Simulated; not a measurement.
Wanted: the native input for a run.

- Task: relaxation of cell and atoms
- Functional: PBE
- Dispersion: D3(BJ)
- Potentials or basis: built-in PAW
- Cutoff: 420 eV (not typed: the program's choice for these potentials)
- k mesh: 8 × 8 × 8
- Occupations: fermi-dirac, width 0.05 eV
- Spin: no spin polarisation

YSb:

```
Sb Y
1.0
     0.00000    3.09500    3.09500
     3.09500    0.00000    3.09500
     3.09500    3.09500    0.00000
Sb Y
1 1
Cartesian
  0.0000 0.0000 0.0000
  3.0950 3.0950 3.0950
```

The input as run:

input.yaml

```yaml
crystal:
  lattice:
    - [0.0, 3.095, 3.095]
    - [3.095, 0.0, 3.095]
    - [3.095, 3.095, 0.0]
  atoms:
    - { symbol: Sb, position: [0.0, 0.0, 0.0] }
    - { symbol: "Y", position: [0.5, 0.5, 0.5] }
hamiltonian:
  xc: pbe
  pseudopotentials: { kind: paw }
  dispersion: d3bj
kpoints:
  mp_grid: { grid: [8, 8, 8] }
scf:
  occupations: { method: fermi_dirac, width: 0.05 }
output:
  forces: true
  stress: true
relax:
  f_tol: 0.01
  max_steps: 40
  cell: { stress_tol: 0.05 }
```

Potentials or basis: built-in PAW.

Run with:

```console
$ dft run input.yaml --threads 2 --pin off --max-ram 5632MiB --backend cpu --events-out ev --progress --plain --runs-dir out
```

Results of the run:

```
Relaxed volume                         : 28.73 Å³/atom
Relaxed cell                           : a = 4.332 Å, b = 4.332 Å, c = 4.332 Å, α = 60.00°, β = 60.00°, γ = 60.00°
Space group after relaxing (to 0.05 Å) : Fm-3m (No. 225)
Energy gained by relaxing              : 5.6 meV/atom
Ionic steps                            : 5
Pressure after relaxing                : 0.0 GPa
```

Caveat: the plane-wave basis is chosen anew once the cell has moved, so the energies of steps on either side of that aren't comparable.

Run time: 1.5 s on 2 threads of AMD EPYC 9R45 96-Core Processor (Zen 5), on a shared host, peak memory 0.4 GiB.
